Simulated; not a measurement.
# Two states of EuBPd₃

```
Eu Pd B
1.0
     4.23216    0.00000    0.00000
     0.00000    4.23216    0.00000
     0.00000    0.00000    4.23216
Eu Pd B
1 3 1
Direct
  0.00000 0.00000 0.00000
  0.00000 0.50000 0.50000
  0.50000 0.00000 0.50000
  0.50000 0.50000 0.00000
  0.50000 0.50000 0.50000
```

Level: PBE; 420 eV; 6×6×6 Γ-centred mesh; fermi-dirac occupations (width 0.1 eV); the program, fixed geometry.

State A: Eu1 up (collinear spin). State B: no moments (no spin polarisation).

Question: Compare the two self-consistent states.

Answer: State A is lower by 1362.0 meV an atom at zero smearing; in free energy at this smearing B lies +1291.1 meV an atom from A.

| state | free energy (meV/atom) | largest moment in a small sphere (μB) | net moment (μB/cell) | gap on mesh (eV) | pressure (GPa) | largest force (eV/Å) |
| --- | --- | --- | --- | --- | --- | --- |
| A | 0.0 | 6.58 | 6.74 | metal | 14.1 | 0.00 |
| B | 1291.1 | 0.00 | 0.00 | metal | 11.9 | 0.00 |

Origin: a database entry at a rescaled volume. Caveats: atoms or cell far from equilibrium; f shells without a U or exact exchange are poorly placed; open f shell without moments.

Run times: of two timed runs behind this (inputs of 5 atoms), the shorter took 26 s of wall time and the longer 34 s, on one thread (processor not recorded). The program was a development build.
